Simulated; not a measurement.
Zr:

```xyz
1
Lattice="-1.8100 1.8100 1.8100 1.8100 -1.8100 1.8100 1.8100 1.8100 -1.8100" Properties=species:S:1:pos:R:3 pbc="T T T"
Zr    0.0000    0.0000    0.0000
```

This isn't the form of Zr at room conditions, which is hcp.

Base run:

```yaml
Program: an electronic-structure code
Functional: PBEsol
Potentials_or_basis: built-in PAW
Cutoff: 420 eV
Density_cutoff: 1680 eV
k_mesh: 10 × 10 × 10
Occupations: fermi-dirac, width 0.05 eV
Spin: no spin polarisation
```

Its results: band gap on the k mesh none (metal or under the smearing width); pressure -7.0 GPa.

**Question.** The run is repeated on the same cell with these changes: functional from PBEsol to BLYP. What comes out?

**Answer.** Band gap on the k mesh none (metal or under the smearing width); pressure -0.6 GPa.

BLYP binds less tightly than PBEsol, so the same cell stands under more pressure.

Caveats: the PAW data sets come from PBE, with cores solved anew for the run's functional, which leaves a small shift of forces and pressure; the potentials were made for another functional, which shifts forces and pressure (some runs).

Not every run made on this cell is shown here.

Wall-clock times: PBEsol band structure, 0.87 s on 2 threads of Arm Neoverse V2; BLYP band structure, 1 s on 2 threads of Arm Neoverse V1. This isn't a like-for-like benchmark. The hosts were shared, so the times are rough. The program was a development build.
